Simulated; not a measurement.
**Guessed and relaxed cells of MnB₄**

The guess for MnB₄ was made by a generator: random cell by space group and Wyckoff sites (P6mm, No. 183). The dimensions are guesses.

start:

Space group P6mm (No. 183). a = 3.609 Å, b = 3.609 Å, c = 3.707 Å, α = 90.00°, β = 90.00°, γ = 120.00°
```
atom  site  symmetry       x       y       z
  Mn    1a       6mm  0.0000  0.0000  0.1875
   B    1a       6mm  0.0000  0.0000  0.6772
   B    3c       2mm  0.5000  0.0000  0.6828
```

Method: DFT PBE, scalar-relativistic, plane waves, PAW. Cutoff 420 eV, Gaussian smearing, Γ-centred meshes. Cell and atoms relax first on a coarse mesh and then on a finer one. In between, the cell is made exact in the group found at 0.06 Å. In metals the finer mesh still leaves noise of several meV/atom or more. The steps can't lower the symmetry of their start. Collinear spin, starting moments Mn 4.0 μB.

end:

Space group P6mm (No. 183). a = 3.456 Å, b = 3.456 Å, c = 4.348 Å, α = 90.00°, β = 90.00°, γ = 120.00°
```json
{"atom": "Mn", "site": "1a", "symmetry": "6mm", "x": "0.0000", "y": "0.0000", "z": "0.2871"}
{"atom": "B", "site": "1a", "symmetry": "6mm", "x": "0.0000", "y": "0.0000", "z": "0.7966"}
{"atom": "B", "site": "3c", "symmetry": "2mm", "x": "0.5000", "y": "0.0000", "z": "0.6099"}
```

The symmetry stays P6mm (No. 183). The volume per atom grows by 7.6 %, from 8.4 to 9.0 Å³. The shortest distance goes from 1.80 Å (B–B) to 1.73 Å (B–B). The ratio c/a of the conventional cell changes by a factor of 1.22. The energy falls by about 0.27 eV/atom (the start's value is from the coarse mesh).

For MnB₄, the volume per atom is 9.00 Å³ and the density is 3.62 g/cm³. The energy over the elements is +0.61 eV/atom, the gap on the 12×12×10 mesh of the 5-atom cell is 0 eV (a metal) and the net moment per atom is 0.50 μB. The moment by site is Mn 2.3 μB.

Formation energies are uncorrected and refer to the elements' standard structures at the same level. It can't be a ground state, since the elements alone are lower.

The last run used collinear spin and Gaussian smearing of 0.10 eV. Another magnetic order may lie lower. Symmetry constrained the relaxation, so the result can be a saddle point. In all, the 3 runs took 4.8 min on 1 thread of Arm Neoverse V2, with other jobs on the host. Another cell of MnB4 relaxed alike, in Pnnm (a Materials Project cell), lies 0.89 eV/atom lower, so this cell isn't the stable form at this level. Site moments count only spheres around the atoms; the net moment includes the space between them.
